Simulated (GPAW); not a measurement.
# CdSe (Cadmoselite) (P6_3mc) in GPAW: further runs, part 2 of 2

GPAW 26.7.0.

## (4) Equation of state, PBE

Input file run.py:

```python
from ase.eos import EquationOfState
from ase.io import Trajectory, read
from ase.units import GPa
from gpaw import GPAW, PW, setup_paths

setup_paths.insert(0, '.')

atoms = read('CdSe.cif')

traj = Trajectory('eos.traj', 'w')
volumes, energies = [], []
for x in [0.94, 0.96, 0.98, 1.0, 1.02, 1.04, 1.06]:
    a = atoms.copy()
    a.set_cell(atoms.cell * x**(1 / 3), scale_atoms=True)
    calc = GPAW(mode=PW(600),
                xc='PBE',
                kpts={'size': (5, 5, 3), 'gamma': True},
                occupations={'name': 'fermi-dirac', 'width': 0.05},
                setups={'Cd': 'jth', 'Se': 'jth'},
                nbands=-13,
                convergence={'density': 1e-05, 'energy': 1e-05},
                maxiter=150,
                txt=f'eos-{x:.2f}.txt')
    a.calc = calc
    energies.append(a.get_potential_energy(force_consistent=True))
    volumes.append(a.get_volume())
    p = -a.get_stress()[:3].mean() / GPa
    calc.write(f'eos-{x:.2f}.gpw')
    traj.write(a)
    print(f'{x:.2f} {volumes[-1]:10.4f} A^3 {energies[-1]:14.6f} eV {p:9.3f} GPa', flush=True)

v0, e0, B = EquationOfState(volumes, energies, eos='birchmurnaghan').fit()
print(f'V0 = {v0:.4f} A^3, E0 = {e0:.6f} eV, B0 = {B / GPa:.2f} GPa')
```

Input file CdSe.cif:

```cif
data_CdSe
_cell_length_a 4.30000000
_cell_length_b 4.30000000
_cell_length_c 7.02000000
_cell_angle_alpha 90.00000000
_cell_angle_beta 90.00000000
_cell_angle_gamma 120.00000000
_space_group_name_H-M_alt 'P1'
_space_group_name_Hall 'P 1'
_space_group_IT_number 1
loop_
_space_group_symop_operation_xyz
'x,y,z'
loop_
_atom_site_label
_atom_site_type_symbol
_atom_site_symmetry_multiplicity
_atom_site_Wyckoff_symbol
_atom_site_fract_x
_atom_site_fract_y
_atom_site_fract_z
_atom_site_occupancy
Cd1 Cd 1 a 0.6666666667 0.3333333333 0.5000000000 1
Cd2 Cd 1 a 0.3333333333 0.6666666667 0.0000000000 1
Se1 Se 1 a 0.6666666667 0.3333333333 0.8850000000 1
Se2 Se 1 a 0.3333333333 0.6666666667 0.3850000000 1
```

Potentials or basis: JTH PAW 2.0, PBE, pw.

Started as:

```console
> OMP_NUM_THREADS=1 python run.py
```

The program printed:

```text
__  _  _
 | _ |_)|_||  |
 |__||  | ||/\| - 26.7.0

Input parameters:
  mode=PW(ecut=600.0),
  convergence={'density': 1e-05, 'energy': 1e-05},
  kpts=MonkhorstPack(size=(5, 5, 3), gamma=True),
  maxiter=150,
  nbands=-13,
  occupations=Occupations(name='fermi-dirac', width=0.05),
  setups={'Cd': 'jth', 'Se': 'jth'},
  xc=XC(name='PBE')

Diagonalizing LCAO Hamiltonian
Converting LCAO to pw mode

            Se

            Cd
        Se

        Cd

Atoms  # Å, Bohr magnetons
|   | symbol |         x |        y |        z |    initial magnetic moments |
|---|--------|-----------|----------|----------|-----------------------------|
| 0 |     Cd |  2.106110 | 1.215963 | 3.438347 | ( 0.0000,  0.0000,  0.0000) |
| 1 |     Cd | -0.000000 | 2.431927 | 0.000000 | ( 0.0000,  0.0000,  0.0000) |
| 2 |     Se |  2.106110 | 1.215963 | 6.085875 | ( 0.0000,  0.0000,  0.0000) |
| 3 |     Se | -0.000000 | 2.431927 | 2.647527 | ( 0.0000,  0.0000,  0.0000) |

Unit cell  # Å
| periodic |         x |        y |        z |  lengths |     angles |
|----------|-----------|----------|----------|----------|------------|
|      yes |  4.212220 | 0.000000 | 0.000000 | 4.212220 |  90.000000 |
|      yes | -2.106110 | 3.647890 | 0.000000 | 4.212220 |  90.000000 |
|      yes |  0.000000 | 0.000000 | 6.876694 | 6.876694 | 120.000000 |

Number of symmetries: 6
Symmetry operations  # r_c * U_cc + t_c -> r_c
[... 132 lines left out ...]

convergence criteria:
- Maximum integral of absolute [dens]ity change: 1e-05 electrons / valence electron
- Maximum [total energy] change in last 3 cyles: 1e-05 eV / valence electron
- Maximum integral of absolute [eigenst]ate change: 4e-08 eV^2 / valence electron
maximum number of iterations: 150

SCF iterations
|iter     | |      energy | eigst |  dens |
|---------|-|-------------|-------|-------|
|iter:   1| |   -9.951041 | -0.36 |       |
|iter:   2| |   -9.804133 | -2.22 | -1.18 |
|iter:   3| |   -9.249656 | -1.53 | -1.22 |
|iter:   4| |   -9.248040 | -3.41 | -1.85 |
|iter:   5| |   -9.247891 | -3.80 | -2.23 |
|iter:   6| |   -9.247951c| -4.76 | -3.30 |
|iter:   7| |   -9.247991c| -5.02 | -3.54 |
|iter:   8| |   -9.248007c| -5.29 | -4.41 |
|iter:   9| |   -9.248017c| -5.45 | -4.80 |
|iter:  10| |   -9.248022c| -5.72 | -4.85 |
|iter:  11| |   -9.248025c| -5.85 | -5.03c|
|iter:  12| |   -9.248027c| -6.26 | -5.15c|
|iter:  13| |   -9.248027c| -6.95 | -5.44c|
|iter:  14| |   -9.248027c| -7.39 | -5.69c|
|iter:  15| |   -9.248027c| -7.51c| -5.95c|

Converged in 15 steps
Energy contributions relative to reference atoms: (reference = -436721.921297)

Energy contributions:
  Kinetic:          31.660368
  Coulomb:         -24.649843
  Zero:             -0.101172
  External:          0.000000
  Xc:              -16.157374
  Entropy:          -0.000011
  Spinorbit:         0.000000
  ----------------------------
  Free energy:      -9.248032
  Extrapolated:     -9.248027

dipole moment: (0.002140, 0.003704, -22.552054)  # |e|*Ang

Fermi level: 3.448
Eigenvalues  # (at kpt = [0.000, 0.000, 0.000])
| band index |      eig [eV] | occ [0-2] |
|------------|---------------|-----------|
|          0 |        -9.969 |     2.000 |
|        ... |               |           |
|         10 |        -4.613 |     2.000 |
|         11 |        -4.288 |     2.000 |
|         12 |        -1.621 |     2.000 |
|         13 |         2.205 |     2.000 |
|         14 |         2.205 |     2.000 |
|         15 |         2.977 |     2.000 |
[... 8 lines left out ...]
|         24 |        10.062 |     0.000 |
|         25 |        10.945 |     0.000 |
|        ... |               |           |
|         30 |        14.129 |     0.000 |

Gap: 0.823 eV
Transition (v -> c):
  (s=0, k=0, n=17, [0.00, 0.00, 0.00]) -> (s=0, k=0, n=18, [0.00, 0.00, 0.00])
No difference between direct/indirect transitions

Stress tensor  # eV/Ang^3
|         x |         y |         z |
|-----------|-----------|-----------|
| -0.057346 |  0.000000 | -0.000000 |
|  0.000000 | -0.057346 |  0.000000 |
| -0.000000 |  0.000000 | -0.038657 |

# Writing to eos-0.94.gpw (mode='')
```

stdout:

```text
0.94   105.6653 A^3      -9.248032 eV     8.190 GPa
0.96   107.9135 A^3      -9.340884 eV     6.667 GPa
0.98   110.1617 A^3      -9.415152 eV     5.300 GPa
1.00   112.4099 A^3      -9.477003 eV     4.110 GPa
1.02   114.6581 A^3      -9.517839 eV     3.014 GPa
1.04   116.9063 A^3      -9.527197 eV     1.958 GPa
1.06   119.1545 A^3      -9.533385 eV     1.053 GPa
V0 = 117.8832 A^3, E0 = -9.534659 eV, B0 = 75.51 GPa
```

Results:

| Item | Value |
| --- | --- |
| Equilibrium volume | 29.47 Å³/atom (rough: see the caveat) |
| Bulk modulus at fixed shape and positions | 76 GPa (rough) |

Energy against volume, from the lowest point:
```
volume (Å³/atom)  energy (meV/atom)
          26.416              71.34
          26.978              48.13
          27.540              29.56
          28.102              14.10
          28.665               3.89
          29.227               1.55
          29.789               0.00
```

Caveat: the energies scatter about the fit; the fit is doubtful: noisy points or a state that changes with volume; the program truncates these outside data sets; the cell was scaled at fixed shape and fractional positions, which overstates the stiffness of a crystal with free parameters, most of all of layers and chains.

## (5) For comparison

An earlier run on the cell as given: functional PBE; potentials or basis GPAW PAW data sets (gpaw-data 1.2.1); cutoff 600 eV; basis pw; k mesh 7 × 7 × 4; occupations fermi-dirac, width 0.05 eV; no spin polarisation.

- Pressure: 2.8 GPa
- Largest force: 0.281 eV/Å
- Band gap on the k mesh: 0.70 eV, direct

## (6) Overview

```csv
task,level,potentials or basis,spin,k mesh,cutoff (eV),eigensolver,band path,band points,spin axis theta (degrees),spin axis phi (degrees),grid spacing,gap on the mesh (eV),pressure (GPa),largest force (eV/Å)
band structure,revTPSS,"GPAW PAW data sets (gpaw-data 1.2.1), pw","SOC, no magnetisation",5 × 5 × 3,600,davidson,"GMKGALHA,LM,KH",60,90,45,-,0.77,1.3,0.26
band structure,PBE,"GPAW PAW data sets (gpaw-data 1.2.1), lcao:dzp",off,5 × 5 × 3,-,-,"GMKGALHA,LM,KH",100,-,-,0.2 Å,0.72,-,0.33
equation of state,PBE,"JTH PAW 2.0, PBE, pw",off,5 × 5 × 3,600,-,-,-,-,-,-,-,-,-
single point,PBE,"GPAW PAW data sets (gpaw-data 1.2.1), pw",off,7 × 7 × 4,600,-,-,-,-,-,-,0.70,2.8,0.28
```

Alike in all rows: cell as given; smearing fermi-dirac 0.05 eV.

Caveats: spin-orbit coupling was added after a scalar SCF, so levels and gaps hold it while energy, forces, pressure and moments don't (some runs); this program's spin-orbit splittings come out too wide for heavy elements (some runs); the PAW data sets were made with another functional, which shifts forces and pressure a little (some runs); the real-space grid adds noise to forces (some runs); the basis of atomic orbitals isn't converged, which shifts pressures, moduli and gaps (some runs); the energies scatter about the fit (some runs); the fit is doubtful: noisy points or a state that changes with volume (some runs).

Absolute energies hang on the potentials; compare differences alone.

## (7) Comparison with measurements

Step 2. Against the measured gap of CdSe, 1.841 eV (2 K; a printed reference work, data compilation), the calculated 0.77 eV is off by -1.07 eV. So large a miss can be the level of theory's own, or it may mean another phase, state or a wrong row. The value is that of revTPSS, without temperature or zero-point motion.

Step 3. A measured gap of CdSe is 1.841 eV (2 K; a printed reference work, data compilation); the calculated 0.72 eV misses it by -1.12 eV. So large a miss can be the level of theory's own, or it may mean another phase, state or a wrong row. Spin-orbit coupling on Cd, Se is left out. The value is that of PBE in an atomic basis (GPAW PAW data sets (gpaw-data 1.2.1), lcao:dzp), whose error adds to the functional's,, without temperature or zero-point motion. Semilocal functionals fall short of measured gaps as a rule.
